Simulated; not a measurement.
Ac: the effect of functional

Ac:

```
Ac
1.0
     0.00000    2.65550    2.65550
     2.65550    0.00000    2.65550
     2.65550    2.65550    0.00000
Ac
1
Cartesian
  0.0000 0.0000 0.0000
```

Alike in all runs:

| Quantity | Value |
| --- | --- |
| Program | unnamed code |
| Task | band structure |
| Potentials or basis | all-electron LAPW, scalar-relativistic |
| Basis error allowed | 0.001 eV/atom |
| k mesh | 9 × 9 × 9 |
| Occupations | fermi-dirac, width 0.05 eV |
| Spin | no spin polarisation |

Problem. One run gave: pressure 3.8 GPa. Which functional did it use?
A. r2SCAN
B. PBEsol
C. LDA

Solution. B.

| functional | cutoff | pressure (GPa) |
| --- | --- | --- |
| PBEsol | 115 eV (chosen from the basis error) | 3.8 |
| LDA | 115 eV (chosen from the basis error) | 2.7 |
| r2SCAN | 116 eV (chosen from the basis error) | 6.3 |

Wall-clock times: LDA band structure, 2.6 s; PBEsol band structure, 2.6 s; r2SCAN band structure, 3.9 s. They ran on 2 threads of Arm Neoverse V2. This isn't a like-for-like benchmark. The hosts were shared, so the times are rough. The program was a development build.
